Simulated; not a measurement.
## LaCo2As2: levels along high-symmetry lines

```
CELL_PARAMETERS angstrom
-2.02220 2.02220 5.26000
2.02220 -2.02220 5.26000
2.02220 2.02220 -5.26000
ATOMIC_POSITIONS crystal
La 0.00000 0.00000 0.00000
Co 0.75000 0.25000 0.50000
Co 0.25000 0.75000 0.50000
As 0.36199 0.36199 0.00000
As 0.63801 0.63801 0.00000
```

Atoms are numbered in the order listed.

Conventional cell: a = 4.044 Å, b = 4.044 Å, c = 10.520 Å, α = 90.00°, β = 90.00°, γ = 90.00°. Around La (atom 1) lie 8 As at 3.21 Å and 8 Co at 3.32 Å. Co (atom 2) is surrounded by 4 As at 2.34 Å. As (atom 4) has 4 Co at 2.34 Å as nearest neighbours.

The structure is an experimental refinement, used without relaxation.

The magnetic state is the one reached from the start moments; no search over orders was made, so it needn't be the ground state.

No spin–orbit coupling, which matters for the heavy atoms here.

Level of theory: DFT, PBE, all-electron LAPW, scalar-relativistic.

The runs use a Γ-centred 12×12×12 k mesh, Fermi–Dirac smearing of 0.08 eV, basis error target 0.5 meV/atom, spin-polarised from start moments Co2 2, Co3 2 μB, ending with a cell moment of 1.63 μB.

Points in fractions of the reciprocal vectors of this cell: Γ (0, 0, 0), X (0, 0, 0.5), P (0.25, 0.25, 0.25), N (0, 0.5, 0), M (0.5, 0.5, -0.5), S (0.287, 0.713, -0.287), S0 (-0.287, 0.287, 0.287). The path joins them by straight lines in the order Γ–X–P–N–Γ–M–S–S0–Γ; legs that retrace an earlier one aren't tabulated. Energies are in eV from the Fermi level.

Question: List the spin-down levels at S0 between -14 and 3 eV.

Answer: -11.47, -11.45, -5.87, -4.22, -3.92, -3.88, -3.32, -2.61, -1.69, -1.54, -1.34, -1.19, -1.09, -0.32, -0.02, 0.28, 1.44, 1.57 (×2), 2.03, 2.28, 2.32, 2.43, 2.45, 2.60, 2.71.

Question: List the spin-down levels at Γ between -14 and 3 eV.

Answer: -13.09, -10.53, -6.22, -3.48 (×2), -3.35 (×2), -2.97, -2.10, -1.05, -0.89, -0.86, -0.71 (×2), -0.63, 0.48, 1.17 (×2), 1.99, 2.27 (×2), 2.44 (×2).

Question: List the spin-down levels at S between -14 and 3 eV.

Answer: -11.47, -11.45, -5.87, -4.22, -3.92, -3.88, -3.32, -2.61, -1.69, -1.54, -1.34, -1.19, -1.09, -0.32, -0.02, 0.28, 1.44, 1.57 (×2), 2.03, 2.28, 2.32, 2.43, 2.45, 2.60, 2.71.

Question: What is the band gap?

Answer: none: bands cross the Fermi level, a metal.

Time and hardware: the run behind this (5 atoms in its input) needed 6.4 min of wall time on 2 threads of Intel Xeon 6975P-C (Granite Rapids), with a peak memory of 3.9 GiB. Command: `dft run input.yaml --threads 2 --pin off --max-ram 10240MiB --backend cpu --events-out ev --progress --plain --runs-dir out`. The host was shared, and the program was a development build.
